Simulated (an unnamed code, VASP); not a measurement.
One calculation of AgBr, two programs

```xyz
2
Lattice="0.0000 2.8314 2.8314 2.8314 0.0000 2.8314 2.8314 2.8314 0.0000" Properties=species:S:1:pos:R:3 pbc="T T T"
Ag    0.0000    0.0000    0.0000
Br    2.8314    2.8314    2.8314
```

Change from the starting cell: volume scaled by 0.96.

Alike in both runs: task single point; functional PBEsol; k mesh 8 × 8 × 8; occupations fermi-dirac, width 0.05 eV; no spin polarisation.

|  | VASP | unnamed code |
| --- | --- | --- |
| version | VASP 6.6.1 | unnamed code |
| potentials or method | VASP PAW PBE potentials, release 64 (Ag, Br) | unnamed-code PAW |
| plane-wave cutoff (eV) | 520 | 420 |
| valence electrons in the cell | 18 | 26 |

|  | VASP | unnamed code | unnamed code less VASP |
| --- | --- | --- | --- |
| gap on the k mesh at the Fermi level (eV) | 0.50 | 0.50 | 0.000 |
| least direct gap on the mesh (eV) | 2.60 | 2.60 | +0.001 |
| pressure (GPa) | 0.3 | 0.3 | +0.04 |

The two sets of potentials don't hold the same shells in valence.

Caveats: the PAW data sets were made with another functional, which shifts forces and pressure a little (VASP); the PAW data sets come from PBE, with cores solved anew for the run's functional, which leaves a small shift of forces and pressure (unnamed code). A k mesh can miss the band edges.

Run times:

|  | VASP | unnamed code |
| --- | --- | --- |
| wall time | not given | 0.86 s |
| run on | 1 core | 2 threads |
| processor | Intel Xeon Platinum 8375C (Ice Lake) | Arm Neoverse V1 |
| launch command | `mpirun -np 1 vasp_std > vasp.out` | `dft run input.yaml --threads 2 --pin off --max-ram 5120MiB --backend cpu --events-out ev --progress --plain --runs-dir out` |

Each run was timed once on a host shared with other jobs, which can slow it. A time includes anything else that the run computed. The unnamed code was a development build.
